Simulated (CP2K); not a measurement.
# Be2C (Fm-3m) in CP2K: reference runs

Reference runs on Be2C: the cell as given.

All numbers are computed with CP2K 2026.2; they aren't measurements. Logs are shortened: lines on timing, memory, paths and dates and some standing lists are left out, and cuts for length are marked.

**1. The structure**

It takes space group Fm-3m (No. 225, cubic). Conventional cell: a = 4.330 Å, b = 4.330 Å, c = 4.330 Å, α = 90.00°, β = 90.00°, γ = 90.00°. Around C (site symmetry m-3m) lie 8 Be at 1.87 Å. Be (site symmetry -43m) has 4 C at 1.87 Å as nearest neighbours.

**2. Single point, PBEsol**

The input, be2c_scf.inp:

```
&GLOBAL
  PROJECT be2c_scf
  RUN_TYPE ENERGY_FORCE
  PRINT_LEVEL LOW
&END GLOBAL
&FORCE_EVAL
  METHOD QS
  STRESS_TENSOR ANALYTICAL
  &DFT
    BASIS_SET_FILE_NAME BASIS_MOLOPT_UZH
    POTENTIAL_FILE_NAME POTENTIAL_UZH
    &MGRID
      CUTOFF 850
      REL_CUTOFF 60
      NGRIDS 4
    &END MGRID
    &QS
      METHOD GPW
      EPS_DEFAULT 1.0E-10
    &END QS
    &KPOINTS
      SCHEME MONKHORST-PACK 11 11 11
      GAMMA_CENTERED T
      SYMMETRY T
      SYMMETRY_BACKEND SPGLIB
    &END KPOINTS
    &SCF
      SCF_GUESS ATOMIC
      EPS_SCF 1.0E-6
      MAX_SCF 100
      ADDED_MOS 12
      CHOLESKY OFF
      EPS_EIGVAL 1.0E-7
      &DIAGONALIZATION ON
        ALGORITHM STANDARD
      &END DIAGONALIZATION
      &MIXING ON
        METHOD BROYDEN_MIXING
        ALPHA 0.4
        BETA 1.5
        NBUFFER 8
      &END MIXING
      &SMEAR ON
        METHOD FERMI_DIRAC
        ELECTRONIC_TEMPERATURE [K] 580.226
      &END SMEAR
    &END SCF
    &XC
      &XC_FUNCTIONAL
        &GGA_X_PBE_SOL
        &END GGA_X_PBE_SOL
        &GGA_C_PBE_SOL
        &END GGA_C_PBE_SOL
      &END XC_FUNCTIONAL
    &END XC
    &PRINT
      &KPOINTS ON
      &END KPOINTS
      &MULLIKEN ON
      &END MULLIKEN
      &MO ON
        ENERGIES T
        OCCUPATION_NUMBERS T
        &EACH
          QS_SCF 0
        &END EACH
        ADD_LAST NUMERIC
      &END MO
      &LOWDIN ON
      &END LOWDIN
      &HIRSHFELD ON
        SHAPE_FUNCTION DENSITY
      &END HIRSHFELD
    &END PRINT
  &END DFT
  &SUBSYS
    &CELL
      A 3.0617723625 0.0000000000 0.0000000000
      B 1.5308861813 2.6515726466 0.0000000000
      C 1.5308861813 0.8838575489 2.4999266656
      PERIODIC XYZ
    &END CELL
    &COORD
      SCALED
      C   0.0000000000 0.0000000000 0.0000000000
      Be  0.7500000000 0.7500000000 0.7500000000
      Be  0.2500000000 0.2500000000 0.2500000000
    &END COORD
    &KIND C
      BASIS_SET TZVP-MOLOPT-PBE-GTH-q4
      POTENTIAL GTH-PBE-q4
    &END KIND
    &KIND Be
      BASIS_SET TZVP-MOLOPT-PBE-GTH-q4
      POTENTIAL GTH-PBE-q4
    &END KIND
    &PRINT
      &ATOMIC_COORDINATES ON
      &END ATOMIC_COORDINATES
      &CELL ON
      &END CELL
    &END PRINT
  &END SUBSYS
  &PRINT
    &FORCES ON
    &END FORCES
    &STRESS_TENSOR ON
    &END STRESS_TENSOR
  &END PRINT
&END FORCE_EVAL
```

Potentials or basis: POTENTIAL_UZH C GTH-PBE-q4, Be GTH-PBE-q4; TZVP-MOLOPT-PBE-GTH basis.

Command:

```
$ OMP_NUM_THREADS=1 cp2k.psmp -i be2c_scf.inp -o be2c_scf.out
```

be2c_scf.out:

```text

 CP2K| version string:                                       CP2K version 2026.2
 CP2K| Input file name                                              be2c_scf.inp

 GLOBAL| Force Environment number                                              1
 GLOBAL| Basis set file name                                    BASIS_MOLOPT_UZH
 GLOBAL| Potential file name                                       POTENTIAL_UZH
 GLOBAL| MM Potential file name                                     MM_POTENTIAL
 GLOBAL| Coordinate file name                                      __STD_INPUT__
 GLOBAL| Method name                                                        CP2K
 GLOBAL| Project name                                                   be2c_scf
 GLOBAL| Run type                                                   ENERGY_FORCE
 GLOBAL| FFT library                                                       FFTW3
[... 6 lines left out ...]
 GLOBAL| Total number of message passing processes                             1
 GLOBAL| Number of threads for this process                                    1
 GLOBAL| CPU model name                                                  UNKNOWN

 CELL| Volume [angstrom^3]:                                            20.295684
 CELL| Vector a [angstrom]:       3.062     0.000     0.000   |a| =     3.061772
 CELL| Vector b [angstrom]:       1.531     2.652     0.000   |b| =     3.061772
 CELL| Vector c [angstrom]:       1.531     0.884     2.500   |c| =     3.061772
 CELL| Angle (b,c), alpha [degree]:                                    60.000000
 CELL| Angle (a,c), beta  [degree]:                                    60.000000
 CELL| Angle (a,b), gamma [degree]:                                    60.000000
 CELL| Numerically orthorhombic:                                              NO
 CELL| Periodicity                                                           XYZ

 CELL_REF| Volume [angstrom^3]:                                        20.295684
 CELL_REF| Vector a [angstrom     3.062     0.000     0.000   |a| =     3.061772
 CELL_REF| Vector b [angstrom     1.531     2.652     0.000   |b| =     3.061772
 CELL_REF| Vector c [angstrom     1.531     0.884     2.500   |c| =     3.061772
 CELL_REF| Angle (b,c), alpha [degree]:                                60.000000
 CELL_REF| Angle (a,c), beta  [degree]:                                60.000000
 CELL_REF| Angle (a,b), gamma [degree]:                                60.000000
 CELL_REF| Numerically orthorhombic:                                          NO
 CELL_REF| Periodicity                                                       XYZ
[... 9 lines left out ...]
 TOTAL NUMBERS AND MAXIMUM NUMBERS

  Total number of            - Atomic kinds:                                   2
                             - Atoms:                                          3
                             - Shell sets:                                     3
                             - Shells:                                        17
                             - Primitive Cartesian functions:                 17
                             - Cartesian basis functions:                     32
                             - Spherical basis functions:                     31

  Maximum angular momentum of- Orbital basis functions:                        2
                             - Local part of the GTH pseudopotential:          6
                             - Non-local part of the GTH pseudopotential:      0

 MODULE QUICKSTEP: ATOMIC COORDINATES IN ANGSTROM

   Atom Kind Element         X             Y             Z       Z(eff)     Mass
      1    1 C     6      0.000000      0.000000      0.000000   4.0000  12.0107
      2    2 Be    4      4.592659      2.651573      1.874945   4.0000   9.0122
      3    2 Be    4      1.530886      0.883858      0.624982   4.0000   9.0122

 SCF PARAMETERS         Density guess:                                    ATOMIC
                        --------------------------------------------------------
                        max_scf:                                             100
[... 7 lines left out ...]
                        --------------------------------------------------------
                        level_shift [a.u.]:                             0.000000
                        added MOs                                        12    0
                        --------------------------------------------------------
                        Mixing method:                            BROYDEN_MIXING
                                                charge density mixing in g-space
                        --------------------------------------------------------
                        Smear method:                                FERMI_DIRAC
                        Electronic temperature [K]:                        580.2
                        Electronic temperature [a.u.]:                  1.84E-03
                        Accuracy threshold:                             1.00E-10
                        --------------------------------------------------------
                        No outer SCF
[... 18 lines left out ...]
 BRILLOUIN|     5           0.01803       -0.45455       -0.45455       -0.09091
 BRILLOUIN|     6           0.00451       -0.45455       -0.45455        0.00000
[... 32 lines left out ...]
 BRILLOUIN|    39           0.01803       -0.36364       -0.27273       -0.27273
 BRILLOUIN|    40           0.03606       -0.36364       -0.27273       -0.18182
 [... further k-points ...]
 *******************************************************************************

 Extrapolation method: initial_guess

 Number of electrons:                                                         12
 Number of occupied orbitals:                                                  6
 Number of molecular orbitals:                                                18

 Number of orbital functions:                                                 31
 Number of independent orbital functions:                                     31

 SCF WAVEFUNCTION OPTIMIZATION

  Step     Update method      Time    Convergence         Total energy    Change
  ------------------------------------------------------------------------------
     1 NoMix/Diag. 0.40E+00    9.0     1.71747290       -35.7731932388 -3.58E+01
     2 Broy./Diag. 0.40E+00    7.9     0.08730363       -34.2967817353  1.48E+00
     3 Broy./Diag. 0.40E+00    7.7     0.10179852       -34.6498832236 -3.53E-01
     4 Broy./Diag. 0.40E+00    7.7     0.00978628       -34.8493132837 -1.99E-01
     5 Broy./Diag. 0.40E+00    7.9     0.00348041       -34.8474650662  1.85E-03
     6 Broy./Diag. 0.40E+00    7.8     0.00603347       -34.8613741541 -1.39E-02
     7 Broy./Diag. 0.40E+00    7.6     0.00019961       -34.8657456492 -4.37E-03
     8 Broy./Diag. 0.40E+00    8.0     0.00042899       -34.8663371334 -5.91E-04
     9 Broy./Diag. 0.40E+00    7.7     0.00003709       -34.8663588118 -2.17E-05
    10 Broy./Diag. 0.40E+00    7.7     0.00003984       -34.8664449011 -8.61E-05
    11 Broy./Diag. 0.40E+00    7.7     0.00000230       -34.8664528040 -7.90E-06
    12 Broy./Diag. 0.40E+00    7.7     0.00000081       -34.8664538753 -1.07E-06

  *** SCF run converged in    12 steps ***

  Electronic density on regular grids:        -11.9999999992        0.0000000008
  Core density on regular grids:               11.9999999991       -0.0000000009
  Total charge density on r-space grids:       -0.0000000001
  Total charge density g-space grids:          -0.0000000001

  Overlap energy of the core charge distribution:               0.00000000000157
  Self energy of the core charge distribution:                -41.10720399837871
  Core Hamiltonian energy:                                      5.17917497383363
  Hartree energy:                                               8.39332381829632
  Exchange-correlation energy:                                 -7.33174866901826
  Electronic entropic energy:                                  -0.00000000000000
  Fermi energy:                                                 0.36802847123869

  Total energy:                                               -34.86645387526546
  Total energy (extrapolated to T->0):                        -34.86645387526546

 MO| EIGENVALUES AND OCCUPATION NUMBERS FOR K POINT 1
 MO|
 MO|  Index      Eigenvalue [a.u.]        Eigenvalue [eV]             Occupation
 MO|      1              -3.325611             -90.494481               2.000000
 MO|      2              -3.325408             -90.488952               2.000000
 MO|      3              -0.142037              -3.865017               2.000000
 MO|      4              -0.006391              -0.173921               2.000000
 MO|      5               0.246846               6.717019               2.000000
 MO|      6               0.246846               6.717020               2.000000
[... 335 lines left out ...]
 MO|     17               1.933763              52.620374               0.000000
 MO|     18               1.976973              53.796176               0.000000
 MO| Sum:                                                              12.000000
 MO| E(Fermi):            0.368028 a.u.         10.014564 eV
 MO| Band gap:            0.326209 a.u.          8.876586 eV

 [... the levels of further k-points ...]

 !-----------------------------------------------------------------------------!
                     Mulliken Population Analysis

 #  Atom  Element  Kind  Atomic population                           Net charge
       1     C        1          4.843362                             -0.843362
       2     Be       2          3.578319                              0.421681
       3     Be       2          3.578319                              0.421681
 # Total charge                             12.000000                 -0.000000

 !-----------------------------------------------------------------------------!

 !-----------------------------------------------------------------------------!
                           Hirshfeld Charges

  #Atom  Element  Kind  Ref Charge     Population                    Net charge
      1       C      1       4.000          4.239                        -0.239
      2       Be     2       4.000          3.881                         0.119
      3       Be     2       4.000          3.881                         0.119

  Total Charge                                                           -0.000
 !-----------------------------------------------------------------------------!

 LOWDIN POPULATION ANALYSIS

 #  Atom  Element  Kind  Atomic population                           Net charge
       1     C        1          4.628742                             -0.628742
       2     Be       2          3.685629                              0.314371
       3     Be       2          3.685629                              0.314371
 # Total charge                             12.000000                  0.000000

 ENERGY| Total FORCE_EVAL ( QS ) energy [hartree]            -34.866454652646055

 FORCES| Atomic forces [hartree/bohr]
 FORCES|   Atom     x               y               z               |f|
 FORCES|      1 -4.27742378E-15 -2.55725153E-15  1.07228502E-16   4.98471540E-15
 FORCES|      2 -5.93184547E-08 -2.48666731E-08 -1.04739961E-07   1.22912529E-07
 FORCES|      3  5.93184548E-08  2.48666789E-08  1.04739962E-07   1.22912532E-07
 FORCES| Sum    -4.14952943E-15  3.29235398E-15  1.52536135E-15
 FORCES| Total atomic force                                       5.51225149E-15

 STRESS| Analytical stress tensor [bar]
 STRESS|                        x                   y                   z
 STRESS|      x        2.40928122386E+04   5.07414182064E+00   3.52114814473E+00
 STRESS|      y        5.07414182064E+00   2.40886950666E+04   1.72935917641E+00
 STRESS|      z        3.52114814473E+00   1.72935917641E+00   2.40868314425E+04
 STRESS| 1/3 Trace                                             2.40894462492E+04
 STRESS| Determinant                                           1.39791386634E+13

 STRESS| Eigenvectors and eigenvalues of the analytical stress tensor [bar]
 STRESS|                        1                   2                   3
 STRESS| Eigenvalues   2.40848466886E+04   2.40858608957E+04   2.40976311635E+04
 STRESS|      x          -0.598687610326      0.141787466194      0.788333342991
 STRESS|      y           0.512916954289     -0.688081677785      0.513283355175
 STRESS|      z           0.615214875669      0.711645922581      0.339220780066
```

It took 1.8 min on 1 thread of Arm Neoverse N1, shared host; peak memory 0.28 GiB.

Results:

* Free energy: -948.7645 eV
* Pressure: 2.4 GPa
* Band gap on the k mesh: 3.16 eV, indirect (least direct gap 4.16 eV)
* Mulliken charges: C -0.84; Be +0.42 e
* Hirshfeld charges: C -0.24; Be +0.12 e

Caveat: Mulliken charges move with the basis; the potentials were made for another functional, which shifts forces and pressure; an odd mesh through Γ misses points on the zone boundary, where band edges often lie; the basis of atomic orbitals isn't converged, which shifts pressures, moduli and gaps.
